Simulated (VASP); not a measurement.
# SiO2 (Quartz) (P3_121) in VASP: notebook

One crystal, SiO2 (Quartz), is run at these levels: LDA; tasks: relaxation of cell and atoms.

Program: VASP 6.6.1. These are calculated values, not measurements. Logs are shortened: lines on timing, memory, paths and dates and some standing lists are left out, and cuts for length are marked.

### 1 The structure

It takes space group P3_121 (No. 152, trigonal). The conventional cell has a = 4.916 Å, b = 4.916 Å, c = 5.409 Å, α = 90.00°, β = 90.00°, γ = 120.00°. Si (site symmetry 2) is surrounded by 4 O at 1.61 Å. O (site symmetry 1) is surrounded by 2 Si at 1.61 Å.

### 2 Relaxation of cell and atoms, LDA

INCAR reads:

```
SYSTEM = SiO2
PREC = Accurate ; ENCUT = 600
EDIFF = 1E-6 ; ISMEAR = 0
SIGMA = 0.03 ; LREAL = .False.
LASPH = .True. ; NELM = 80
ALGO = Normal ; ISIF = 3
LWAVE = .False. ; LCHARG = .False.
GGA = CA ; IBRION = 2
NSW = 90 ; EDIFFG = -0.01
KPAR = 4
```

KPOINTS reads:

```
regular mesh
0
Gamma
  6 6 5
  0 0 0
```

POSCAR reads:

```
SiO2
1.0
    4.9158000000      0.0000000000      0.0000000000
   -2.4579000000      4.2572076799      0.0000000000
    0.0000000000      0.0000000000      5.4091000000
Si O
3 6
Direct
    0.5303000000      0.0000000000      0.3333333333
    0.0000000000      0.5303000000      0.6666666667
    0.4697000000      0.4697000000      0.0000000000
    0.1462000000      0.4142000000      0.8810000000
    0.5858000000      0.7320000000      0.2143333333
    0.2680000000      0.8538000000      0.5476666667
    0.4142000000      0.1462000000      0.1190000000
    0.7320000000      0.5858000000      0.7856666667
    0.8538000000      0.2680000000      0.4523333333
```

Potentials or basis: VASP PAW LDA potentials, release 64 (Si, O).

Launch:

```sh
$ cat potpaw_LDA.64/Si/POTCAR potpaw_LDA.64/O/POTCAR > POTCAR
$ mpirun -np 4 vasp_std > vasp.out
```

OUTCAR:

```text
SYSTEM = SiO2
   PREC = Accurate
   ENCUT = 600
   EDIFF = 1E-6
   ISMEAR = 0
   LREAL = .False.
   LASPH = .True.
   NELM = 80
   ISIF = 3
   GGA = CA
   IBRION = 2
   NSW = 90
   EDIFFG = -0.01

 ion  position               nearest neighbor table
   1  0.530  0.000  0.333-   5 1.61   9 1.61   7 1.61   6 1.61   3 3.06   3 3.06   2 3.06   2 3.06

   2  0.000  0.530  0.667-   6 1.61   8 1.61   4 1.61   9 1.61   3 3.06   3 3.06   1 3.06   1 3.06

   3  0.470  0.470  0.000-   7 1.61   4 1.61   5 1.61   8 1.61   1 3.06   1 3.06   2 3.06   2 3.06

   4  0.146  0.414  0.881-   3 1.61   2 1.61
   5  0.586  0.732  0.214-   1 1.61   3 1.61
   6  0.268  0.854  0.548-   2 1.61   1 1.61
   7  0.414  0.146  0.119-   3 1.61   1 1.61
   8  0.732  0.586  0.786-   2 1.61   3 1.61
   9  0.854  0.268  0.452-   1 1.61   2 1.61

  LATTYP: Found a hexagonal cell.
 ALAT       =     4.9158000000
 C/A-ratio  =     1.1003498922

  Lattice vectors:

 A1 = (   4.9158000000,   0.0000000000,   0.0000000000)
 A2 = (  -2.4579000000,   4.2572076799,   0.0000000000)
 A3 = (   0.0000000000,   0.0000000000,   5.4091000000)

Analysis of symmetry for initial positions (statically):
=====================================================================
 Subroutine PRICEL returns:
 Original cell was already a primitive cell.

 Routine SETGRP: Setting up the symmetry group for a
 hexagonal supercell.

 Subroutine GETGRP returns: Found  6 space group operations
 (whereof  2 operations were pure point group operations)
 out of a pool of 24 trial point group operations.

The static configuration has the point symmetry C_2 .
 The point group associated with its full space group is D_3 .

Analysis of symmetry for dynamics (positions and initial velocities):
=====================================================================
 Subroutine PRICEL returns:
 Original cell was already a primitive cell.

 Routine SETGRP: Setting up the symmetry group for a
 hexagonal supercell.

 Subroutine GETGRP returns: Found  6 space group operations
 (whereof  2 operations were pure point group operations)
 out of a pool of 24 trial point group operations.

The dynamic configuration has the point symmetry C_2 .
[... 126 lines left out ...]
   NUPDOWN=      -1.0000    fix difference up-down
   EMIN   =  10.00;   EMAX   =-10.00  energy-range for DOS
   EFERMI =   0.00;   METHOD = LEGACY
   ISMEAR =     0;   SIGMA  =   0.03  broadening in eV -4-tet -1-fermi 0-gaus
   EFERMI_NEDOS =   21; number of points for ismear=-14 and -15
   IALGO  =     38    algorithm
   IMIX   =      4    mixing-type and parameters
     AMIX     =   0.40;   BMIX     =  1.00
     AMIX_MAG =   1.60;   BMIX_MAG =  1.00
  volume/ion in A,a.u.               =      12.58        84.88
  Fermi-wavevector in a.u.,A,eV,Ry     =   1.229912  2.324196 20.581295  1.512683
  Thomas-Fermi vector in A             =   2.364781
   LORBIT       =      0    0 simple, 1 ext, 2 COOP (PROOUT), +10 PAW based schemes
   GGA     = CA    functional components
   LHFCALC =     F    Hartree Fock is set to
   AEXX    =    0.0000 exact exchange contribution
   IVDW    =     0    specifies the selected vdW correction
   LEPSILON=     F    determine dielectric tensor
   LRPA    =     F    only Hartree local field effects (RPA)
 conjugate gradient relaxation of ions
 non-spin polarized calculation
 Gauss-broadening in eV      SIGMA  =   0.03
  energy-cutoff  :      600.00
  volume of cell :      113.20
 maximum number of plane-waves:      3799
 NGX is ok and might be reduce to    40
   NGX = 19   NGY = 19   NGZ = 21

--------------------------------------- Ionic step        1  -------------------------------------------

 number of electron      48.0000008 magnetization

 Free energy of the ion-electron system (eV)
  ---------------------------------------------------
  ext. energy  EPLUGINS =         0.00000000
  ---------------------------------------------------
  free energy    TOTEN  =       -77.93045681 eV

  energy without entropy =      -77.93045681  energy(sigma->0) =      -77.93045681

------------------------ aborting loop because EDIFF is reached ----------------------------------------

  FORCE on cell =-STRESS in cart. coord.  units (eV):
  Direction    XX          YY          ZZ          XY          YZ          ZX
  --------------------------------------------------------------------------------------
  -------------------------------------------------------------------------------------
  Total       -0.0485453     -0.0485453     -0.0603146      0.0000000      0.0000000      0.0000000
  in kB       -0.6870895     -0.6870895     -0.8536681      0.0000000      0.0000000      0.0000000
  external PRESSURE =      -0.7426157 kB  Pullay stress =       0.0000000 kB
[... 110 lines left out ...]
  FREE ENERGIE OF THE ION-ELECTRON SYSTEM (eV)
  ---------------------------------------------------
  free  energy   TOTEN  =       -77.9326953470 eV

  energy  without entropy=      -77.9326953470  energy(sigma->0) =      -77.93269535

[... ionic steps 4 to 25 ...]

--------------------------------------- Ionic step       26  -------------------------------------------

 number of electron      47.9999997 magnetization

------------------------ aborting loop because EDIFF is reached ----------------------------------------
[... 81 lines left out ...]
--------------------------------------- Ionic step       28  -------------------------------------------

 number of electron      47.9999998 magnetization

 Free energy of the ion-electron system (eV)
  ---------------------------------------------------
  ext. energy  EPLUGINS =         0.00000000
  ---------------------------------------------------
  free energy    TOTEN  =       -77.94301510 eV

  energy without entropy =      -77.94301510  energy(sigma->0) =      -77.94301510

 E-fermi :   1.2712     XC(G=0):  -9.9767

 val. band max:        1.0885582404   @ k =   0.3333   0.3333   0.0000
 cond. band min:       6.9189279381   @ k =   0.0000   0.0000   0.0000
 fundamental gap:      5.8303696977
 Fermi energy:         1.2711860902

 k-point     1 :       0.0000    0.0000    0.0000
  band No.  band energies     occupation
      1     -18.1411      2.00000
      2     -16.5268      2.00000
      3     -16.5268      2.00000
      4     -15.8221      2.00000
      5     -15.8166      2.00000
      6     -15.8166      2.00000
[... 757 lines left out ...]
     28      10.6841      0.00000
     29      11.0330      0.00000

 [... further k-points ...]
[... 5 lines left out ...]
  --------------------------------------------------------------------------------------
  -------------------------------------------------------------------------------------
  Total        0.0512756      0.0512756      0.0436365      0.0000000     -0.0000000      0.0000000
  in kB        0.7479143      0.7479143      0.6364897      0.0000000     -0.0000000      0.0000000
  external PRESSURE =       0.7107728 kB  Pullay stress =       0.0000000 kB
[... 24 lines left out ...]
  FREE ENERGIE OF THE ION-ELECTRON SYSTEM (eV)
  ---------------------------------------------------
  free  energy   TOTEN  =       -77.9430151018 eV

  energy  without entropy=      -77.9430151018  energy(sigma->0) =      -77.94301510

 reached required accuracy - stopping structural energy minimisation
```

OSZICAR:

```text
N       E                     dE             d eps       ncg     rms          rms(c)
DAV:   1     0.321059909404E+03    0.32106E+03   -0.27725E+04  1566   0.172E+03
DAV:   2    -0.667286019224E+02   -0.38779E+03   -0.37751E+03  2098   0.353E+02
DAV:   3    -0.876105729770E+02   -0.20882E+02   -0.20823E+02  1836   0.921E+01
[... 200 lines left out ...]
       N       E                     dE             d eps       ncg     rms          rms(c)
DAV:   1    -0.779430143685E+02   -0.57819E-04   -0.89248E-03  1566   0.682E-01    0.306E-02
DAV:   2    -0.779430206924E+02   -0.63238E-05   -0.17783E-04  1826   0.890E-02    0.169E-02
DAV:   3    -0.779430159748E+02    0.47176E-05   -0.48454E-06  1800   0.176E-02    0.733E-03
DAV:   4    -0.779430151018E+02    0.87294E-06   -0.22615E-06  1163   0.118E-02
  28 F= -.77943015E+02 E0= -.77943015E+02  d E =-.934454E-04
```

It took 3.3 min on 4 MPI ranks of AMD EPYC 9R45 (Zen 5), shared host; peak memory 0.24 GiB.

What came out:

* Free energy: -77.9430 eV
* Relaxed volume: 12.20 Å³/atom
* Relaxed cell: a = 4.862 Å, b = 4.862 Å, c = 5.365 Å, α = 90.00°, β = 90.00°, γ = 120.00°
* Space group after relaxing (to 0.05 Å): P3_121 (No. 152)
* Energy gained by relaxing: 1.4 meV/atom
* Ionic steps: 28
* Pressure after relaxing: 0.1 GPa
* Largest force after relaxing: 0.008 eV/Å
* Band gap on the k mesh: 5.83 eV, indirect (least direct gap 6.12 eV)

Forces on the atoms (eV/Å):
```
Si   0.002  0.000  0.000
Si  -0.001  0.002  0.000
Si  -0.001 -0.002  0.000
O   -0.007 -0.003  0.001
O    0.006 -0.005  0.001
O    0.001  0.008  0.001
O    0.001 -0.008 -0.001
O   -0.007  0.003 -0.001
O    0.006  0.005 -0.001
```

The path:
| step | energy change (eV) | largest force (eV/Å) | pressure (GPa) | volume (Å³) |
| --- | --- | --- | --- | --- |
| 1 | 0.0000 | 0.0674 | -0.07 | 113.20 |
| 2 | -0.0012 | 0.0465 | -0.23 | 113.10 |
| 3 | -0.0022 | 0.0675 | -0.56 | 112.89 |
| 4 | -0.0027 | 0.0538 | -0.43 | 112.75 |
| 5 | -0.0033 | 0.0653 | -0.09 | 112.37 |
| 6 | -0.0036 | 0.0463 | 0.01 | 112.29 |
| 7 | -0.0039 | 0.0803 | 0.28 | 112.06 |
| 8 | -0.0041 | 0.0782 | 0.28 | 112.03 |
| 9 | -0.0047 | 0.0723 | 0.30 | 111.94 |
| 10 | -0.0058 | 0.0631 | 0.34 | 111.77 |
| 11 | -0.0075 | 0.0545 | 0.40 | 111.43 |
| 12 | -0.0095 | 0.0817 | 0.52 | 110.75 |
| 13 | -0.0106 | 0.0414 | -0.09 | 110.84 |
| 14 | -0.0107 | 0.0500 | -0.24 | 110.87 |
| 15 | -0.0111 | 0.0238 | -0.28 | 110.77 |
| 16 | -0.0116 | 0.0655 | -0.39 | 110.50 |
| 17 | -0.0119 | 0.0568 | -0.33 | 110.41 |
| 18 | -0.0123 | 0.0338 | -0.15 | 110.14 |
| 19 | -0.0119 | 0.0750 | 0.19 | 109.59 |
| 20 | -0.0124 | 0.0218 | -0.07 | 109.99 |
| 21 | -0.0124 | 0.0193 | -0.05 | 109.96 |
| 22 | -0.0124 | 0.0205 | -0.05 | 109.98 |
| 23 | -0.0124 | 0.0214 | -0.03 | 109.96 |
| 24 | -0.0124 | 0.0249 | 0.05 | 109.90 |
| 25 | -0.0124 | 0.0317 | 0.22 | 109.78 |
| 26 | -0.0125 | 0.0277 | 0.13 | 109.84 |
| 27 | -0.0125 | 0.0212 | 0.12 | 109.84 |
| 28 | -0.0126 | 0.0080 | 0.07 | 109.84 |

Final structure:
```
CELL_PARAMETERS angstrom
4.86227 0.00000 0.00000
-2.43114 4.21085 0.00000
0.00000 0.00000 5.36488
ATOMIC_POSITIONS crystal
Si 0.53606 0.00000 0.33333
Si 0.00000 0.53606 0.66667
Si 0.46394 0.46394 0.00000
O 0.13375 0.41104 0.88859
O 0.58896 0.72272 0.22192
O 0.27728 0.86625 0.55525
O 0.41104 0.13375 0.11141
O 0.72272 0.58896 0.77808
O 0.86625 0.27728 0.44475
```

Levels at points of the mesh, in eV from the valence-band top:
```csv
k point,band 21,band 22,band 23,band 24,band 25,band 26,band 27,band 28
"(0.00, 0.00, 0.00)",-1.05,-0.86,-0.29,-0.29,5.83,9.03,9.03,9.71
"(0.50, 0.00, 0.00)",-1.02,-0.73,-0.28,-0.05,8.16,8.86,9.41,9.44
```

Caveat: an odd mesh through Γ misses points on the zone boundary, where band edges often lie. LDA usually gives volumes a few per cent too small.

### 3 Relaxation of cell and atoms, LDA

This run uses another cell than the first one, of 12.20 Å³/atom, 0.970 times its volume.

INCAR reads:

```
SYSTEM = SiO2
PREC = Accurate ; ENCUT = 600
EDIFF = 1E-7 ; ISMEAR = 0
SIGMA = 0.03 ; LREAL = .False.
LASPH = .True. ; NELM = 80
ALGO = Normal ; ISIF = 3
LWAVE = .False. ; LCHARG = .False.
GGA = CA ; IBRION = 2
NSW = 90 ; EDIFFG = -0.005
KPAR = 4
```

KPOINTS is that of step 2.

POSCAR reads:

```
SiO2                                    
1.0
    4.8622748874     -0.0000000000     -0.0000000000
   -2.4311374437      4.2108535727     -0.0000000000
   -0.0000000000      0.0000000000      5.3648752420
  Si              O             
     3     6
Direct
     0.5360576884085109    0.0000000000000000    0.3333333332999970
     0.0000000000000000    0.5360576884085106    0.6666666667000030
     0.4639423115914892    0.4639423115914893    1.0000000000000000
     0.1337514014749378    0.4110359978611910    0.8885876856170879
     0.5889640021388095    0.7227154036137472    0.2219210189170846
     0.2772845963862528    0.8662485985250619    0.5552543523170909
     0.4110359978611911    0.1337514014749382    0.1114123143829123
     0.7227154036137469    0.5889640021388091    0.7780789810829151
     0.8662485985250623    0.2772845963862526    0.4447456476829094
```

Potentials or basis: VASP PAW LDA potentials, release 64 (Si, O).

Launch:

```sh
$ cat potpaw_LDA.64/Si/POTCAR potpaw_LDA.64/O/POTCAR > POTCAR
$ mpirun -np 4 vasp_std > vasp.out
```

Run time: 44 s. Hardware: 4 MPI ranks of AMD EPYC 9R45 (Zen 5), shared host; peak memory 0.23 GiB.

Results (log left out):

* Free energy: -77.9331 eV
* Relaxed volume: 12.21 Å³/atom
* Relaxed cell: a = 4.863 Å, b = 4.863 Å, c = 5.366 Å, α = 90.00°, β = 90.00°, γ = 120.00°
* Space group after relaxing (to 0.05 Å): P3_121 (No. 152)
* Energy gained by relaxing: 0.0 meV/atom
* Ionic steps: 7
* Pressure after relaxing: 0.0 GPa
* Largest force after relaxing: 0.005 eV/Å
* Band gap on the k mesh: 5.83 eV, indirect (least direct gap 6.12 eV)

Forces on the atoms (eV/Å):
```
Si  -0.002  0.000  0.000
Si   0.001 -0.001  0.000
Si   0.001  0.001  0.000
O   -0.004  0.001 -0.002
O    0.002 -0.004 -0.002
O    0.003  0.003 -0.002
O    0.003 -0.003  0.002
O   -0.004 -0.001  0.002
O    0.002  0.004  0.002
```

Final structure:
```
Si O
1.0
     4.86307    0.00000    0.00000
    -2.43154    4.21154    0.00000
     0.00000    0.00000    5.36563
Si O
3 6
Direct
  0.53614 0.00000 0.33333
  0.00000 0.53614 0.66667
  0.46386 0.46386 0.00000
  0.13369 0.41103 0.88860
  0.58897 0.72266 0.22193
  0.27734 0.86631 0.55527
  0.41103 0.13369 0.11140
  0.72266 0.58897 0.77807
  0.86631 0.27734 0.44473
```

Levels at points of the mesh, in eV from the valence-band top:
```
           k point  band 20  band 21  band 22  band 23  band 24  band 25  band 26  band 27  band 28  band 29
(0.00, 0.00, 0.00)    -1.05    -1.05    -0.86    -0.29    -0.29     5.83     9.03     9.03     9.71     9.71
(0.50, 0.00, 0.00)    -1.11    -1.02    -0.73    -0.28    -0.05     8.16     8.86     9.40     9.43    10.43
```

Caveat: an odd mesh through Γ misses points on the zone boundary, where band edges often lie.
